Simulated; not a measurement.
Predict the output of the script below (unnamed code's Python interface).

The script reads `input.yaml`:
```yaml
crystal:
  lattice:
    - [3.306298, 0.0, 0.0]
    - [0.0, 3.306298, 0.0]
    - [0.0, 0.0, 4.667893]
  atoms:
    - { symbol: Zr, position: [0.5, 0.5, 0.5] }
    - { symbol: Hf, position: [0.0, 0.0, 0.0] }
    - { symbol: C, position: [0.0, 0.0, 0.5] }
    - { symbol: C, position: [0.5, 0.5, 0.0] }
kpoints:
  mp_grid: { grid: [7, 7, 5] }
hamiltonian:
  xc: r2scan
scf:
  occupations: { method: fermi_dirac, width: 0.15 }
output:
  forces: true
  stress: true
```

`hfzrc2.py`:
```python
"""Run a YAML input for HfZrC2 from Python."""

import json
import logging
import sys

import dft as az
import numpy as np
import pandas as pd

logging.basicConfig(stream=sys.stdout, format="[%(levelname)s] %(message)s")
log = logging.getLogger("hfzrc2")
log.setLevel(logging.INFO)

planned = az.Session.from_deck("input.yaml").plan(threads=1, pin="off")
outcome = planned.execute()
summary = outcome.report

log.info("%-22s %14.5f eV" % ("F = E - TS", summary["free_energy_ev"]))
log.info("%-22s %14.5f eV" % ("E", summary["internal_energy_ev"]))
log.info("%-22s %14.5f eV" % ("Harris-Foulkes", summary["harris_foulkes_ev"]))
log.info("%-22s %14.5f eV" % ("Fermi level", summary["fermi_energy_ev"]))

# the stress is positive in compression
log.info("pressure by term (GPa)")
for term, tensor in summary["stress_terms_gpa"].items():
    if np.any(tensor):
        log.info(f"  {term:28s} {np.trace(np.array(tensor)) / 3:12.3f}")
log.info(f"  {'total':28s} {np.trace(np.array(summary['stress_gpa'])) / 3:12.3f}")

# forces in eV per angstrom
table = pd.DataFrame(summary["forces_ev_ang"], columns=["fx", "fy", "fz"])
table.insert(0, "atom", [site["symbol"] for site in summary["lattice"]["sites"]])
print(table.round(4).to_string())

keep = ["free_energy_ev", "energy_sigma0_ev", "fermi_energy_ev", "n_iterations", "converged", "magnetization_mub", "n_kpoints"]
with open("hfzrc2.json", "w") as handle:
    json.dump({key: summary[key] for key in keep}, handle, indent=1)

terms = summary["components"]
print({name: round(terms[name], 3) for name in ("e_kinetic", "e_hartree", "e_xc", "e_local", "e_nonlocal")})
```

```console
$ python hfzrc2.py
DeckWarning: basis.ecutwfc = 500 eV, auto-derived from the records' recommended cutoffs: set by Zr (their level for a meta-GGA)
[INFO] F = E - TS               -20435.62166 eV
[INFO] E                        -20435.58470 eV
[INFO] Harris-Foulkes           -20435.62166 eV
[INFO] Fermi level                  17.48524 eV
[INFO] pressure by term (GPa)
[INFO]   kinetic                          1956.073
[INFO]   hartree                          3004.824
[INFO]   ewald                           -6465.309
[INFO]   local_pseudopotential            2027.602
[INFO]   nonlocal_pseudopotential         -205.827
[INFO]   augmentation                      178.670
[INFO]   nlcc                             -324.441
[INFO]   xc                               -171.216
[INFO]   augmentation_tail                  -0.000
[INFO]   scf_correction                     -0.002
[INFO]   pulay_correction                    0.052
[INFO]   total                               0.426
  atom   fx   fy   fz
0   Zr  0.0  0.0  0.0
1   Hf -0.0  0.0  0.0
2    C  0.0  0.0  0.0
3    C  0.0 -0.0  0.0
{'e_kinetic': 934.482, 'e_hartree': 2871.01, 'e_xc': -536.619, 'e_local': -6285.682, 'e_nonlocal': -1118.316}
```
(Warnings from the package without file and line, repeats left out.)

File `hfzrc2.json` afterwards:
```json
{
 "free_energy_ev": -20435.621657441356,
 "energy_sigma0_ev": -20435.603179206813,
 "fermi_energy_ev": 17.485237469435006,
 "n_iterations": 9,
 "converged": true,
 "magnetization_mub": 0.0,
 "n_kpoints": 30
}
```

Notes:
- Total energies depend on the potentials; only differences at equal settings carry meaning. A total without «per atom» is that of the cell as typed.
- The energy terms are those on the plane-wave grid, with the one-centre PAW part apart; the terms shown are only some of the summands, so they needn't add up to F.
- The mesh is modest for a metal, so energies can be off by several to tens of meV an atom and pressures by half a GPa or more; differences at equal mesh fare better.
- An absolute Fermi energy rests on an arbitrary zero of the periodic potential and has no direct meaning.
- Pressure is positive in compression.
- Spin-orbit coupling, which matters for elements this heavy, is left out.
- This cell is a computed structure, which may not be the phase found in nature.
- Timing: 10 s on 1 thread of Intel(R) Xeon(R) Platinum 8259CL CPU @ 2.50GHz (Skylake/Cascade Lake) (shared host), peak memory 0.6 GiB.

(Lines on the test bed's own set-up are left out of the output.)
